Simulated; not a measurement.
Crystal: HfTe2.

```
CELL_PARAMETERS angstrom
3.99240 0.00000 0.00000
-1.99620 3.45752 0.00000
0.00000 0.00000 7.03236
ATOMIC_POSITIONS crystal
Hf 0.00000 0.00000 0.00000
Te 0.66667 0.33333 0.75270
Te 0.33333 0.66667 0.24730
```

The cell is a database's computed one.

```yaml
Program: an electronic-structure code
Task: relaxation of cell and atoms
Functional: BLYP
Dispersion: D3(BJ)
Potentials_or_basis: built-in PAW
Cutoff: "420 eV (not typed: the program's choice for these potentials)"
k_mesh: 8 × 8 × 4
Occupations: fermi-dirac, width 0.05 eV
Spin: no spin polarisation
```

At the start: volume 32.36 Å³/atom.

Where does the relaxation end?

It ends after 6 steps and the volume is 28.91 Å³/atom (-10.7 %); space group P-3m1 (No. 164, to 0.05 Å).

Step by step:
| step | energy change (eV) | largest force (eV/Å) | volume (Å³) |
| --- | --- | --- | --- |
| 1 | 0.0000 | 0.3884 | 97.07 |
| 2 | -0.0745 | 0.5753 | 88.78 |
| 3 | -0.1234 | 0.2294 | 88.31 |
| 4 | -0.1345 | 0.0429 | 86.21 |
| 5 | -0.1353 | 0.0044 | 86.73 |
| 6 | -0.1337 | 0.0047 | 86.73 |

Final structure:
```
Hf Te
1.0
     3.93714    0.00000    0.00000
    -1.96857    3.40966    0.00000
     0.00000    0.00000    6.46092
Hf Te
1 2
Direct
  0.00000 0.00000 0.00000
  0.66667 0.33333 0.72680
  0.33333 0.66667 0.27320
```

Caveat: the plane-wave basis is chosen anew once the cell has moved, so the energies of steps on either side of that aren't comparable; the PAW data sets come from PBE, with cores solved anew for the run's functional, which leaves a small shift of forces and pressure.

Time and hardware: the BLYP+D3(BJ) cell relaxation behind this (3 atoms in its input) took 28 s on 2 threads of Intel Xeon at 2.7 GHz, with a peak memory of 0.49 GiB. Command: `dft run input.yaml --threads 2 --pin off --max-ram 5632MiB --backend cpu --events-out ev --progress --plain --runs-dir out`. The host was shared, and the program was a development build.
